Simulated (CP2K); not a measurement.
Runs of CP2K 2026.2 on GeSe. The structure is orthorhombic, space group Pnma (No. 62). The conventional cell has a = 10.790 Å, b = 3.820 Å, c = 4.380 Å, α = 90.00°, β = 90.00°, γ = 90.00°. Around Se (site symmetry m) lie 3 Ge at 2.54 to 2.58 Å. Ge (site symmetry m) has 3 Se at 2.54 to 2.58 Å as nearest neighbours. 

| level | potentials or basis | smearing | EPS_DEFAULT | NGRIDS | points a segment of the path (NPOINTS) | bands added on the path | CUTOFF of the grids | gap on the mesh (eV) | pressure (GPa) | largest force (eV/Å) |
| --- | --- | --- | --- | --- | --- | --- | --- | --- | --- | --- |
| LDA | GTH_POTENTIALS Se GTH-PADE-q6, Ge GTH-PADE-q4; TZVP-MOLOPT-PBE-GTH basis | fermi-dirac 0.0259 eV | 1.0E-9 | 4 | 8 | 2 | 450 Ry | 0.55 | -1.5 | 0.18 |
| PBEsol | POTENTIAL_UZH Se GTH-PBE-q6, Ge GTH-PBE-q4; TZVP-MOLOPT-PBE-GTH basis | fermi-dirac 0.05 eV | 1.0E-9 | 4 | 8 | 2 | 450 Ry | (c) | (b) | (a) |
| r2SCAN | POTENTIAL_UZH Se GTH-SCAN-q6, Ge GTH-SCAN-q4; TZVP-MOLOPT-SCAN-GTH basis | fermi-dirac 0.05 eV | 1.0E-10 | 5 | 10 | 2 | 675 Ry | 0.80 | 0.5 | 0.32 |
| TB-mBJ | POTENTIAL_UZH Se GTH-PBE-q6, Ge GTH-PBE-q4; TZVP-MOLOPT-PBE-GTH basis | fermi-dirac 0.05 eV | 1.0E-10 | 5 | 6 | 6 | 675 Ry | 0.84 | - | - |

Alike in all rows: task band structure; no spin polarisation; cell as given; k mesh 3 × 7 × 6.

**Question.** Estimate the missing entries.

**Answer.** (a) 0.41; (b) 2.1; (c) 0.54.

Caveats: the basis of atomic orbitals isn't converged, which shifts pressures, moduli and gaps; the potentials were made for another functional, which shifts forces and pressure (some runs); this is a model potential without an energy functional, so only levels have meaning (some runs).

A k mesh can miss the band edges, and the runs leave out spin-orbit coupling on Ge, Se.

Runs at the PBE level aren't shown here.

Wall-clock times with 8 atoms in the input: LDA band structure, 28 s; PBEsol band structure, 31 s; r2SCAN band structure, 62 s; TB-mBJ band structure, 93 s. They ran on 3 MPI ranks of Intel Xeon Platinum 8375C (Ice Lake). Launch command: `OMP_NUM_THREADS=1 mpirun -n 3 cp2k.psmp -i gese_bands.inp -o gese_bands.out`. The times give a sense of scale, and aren't a controlled comparison. The hosts were shared with other jobs, which can slow a run.
